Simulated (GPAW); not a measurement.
Wanted: an ASE script for a GPAW 26.7.0 run.

* Task: single point
* Functional: LDA
* Potentials or basis: the program's PAW data sets (release 1.2.1) made for this functional
* Cutoff: 600 eV
* Basis: pw
* k mesh: 8 × 8 × 8
* Occupations: fermi-dirac, width 0.05 eV
* Spin: no spin polarisation
* Maxiter: 150

The system is AlP.

```
P Al
1.0
     0.00000    2.72550    2.72550
     2.72550    0.00000    2.72550
     2.72550    2.72550    0.00000
P Al
1 1
Direct
  0.75000 0.75000 0.75000
  0.00000 0.00000 0.00000
```

The input as run:

run.py

```python
from ase import Atoms
from ase.dft.bandgap import bandgap
from ase.io import write
from ase.units import Bohr, GPa
from gpaw import GPAW, PW
from gpaw.elf import elf_from_dft_calculation

atoms = Atoms(['P', 'Al'],
              cell=[[0.0, 2.7255, 2.7255],
                    [2.7255, 0.0, 2.7255],
                    [2.7255, 2.7255, 0.0]],
              scaled_positions=[[0.75, 0.75, 0.75],
                                [0.0, 0.0, 0.0]],
              pbc=True)

calc = GPAW(mode=PW(600),
            xc='LDA',
            kpts={'size': (8, 8, 8), 'gamma': True},
            occupations={'name': 'fermi-dirac', 'width': 0.05},
            nbands=11,
            convergence={'density': 1e-05, 'energy': 1e-05},
            maxiter=150,
            txt='gpaw.txt')
atoms.calc = calc
energy = atoms.get_potential_energy()
forces = atoms.get_forces()
stress = atoms.get_stress()
calc.write('gs.gpw')
write('result.traj', atoms)
print(f'Energy: {energy:.6f} eV')
print('Forces (eV/A):')
print(forces.round(4))
print('Stress (GPa):', (stress / GPa).round(3))
print('Fermi level:', round(calc.get_fermi_level(), 4), 'eV')
print(f'Gap: {bandgap(calc)[0]:.4f} eV, direct: {bandgap(calc, direct=True)[0]:.4f} eV')

# fields on the real-space grid
write('density.cube', atoms, data=calc.get_pseudo_density() * Bohr**3)
write('potential.cube', atoms, data=calc.get_electrostatic_potential())
write('elf.cube', atoms, data=elf_from_dft_calculation(calc).data)
```

Potentials or basis: the program's PAW data sets (release 1.2.1) made for this functional, pw.

The run is started by

```bash
$ OMP_NUM_THREADS=1 python run.py
```

It gave:

The pressure is -0.7 GPa and the band gap on the k mesh is 1.44 eV, indirect (least direct gap 3.16 eV).

It took 12 s on 1 thread of Arm Neoverse V1, on a shared host, peak memory 0.14 GiB.
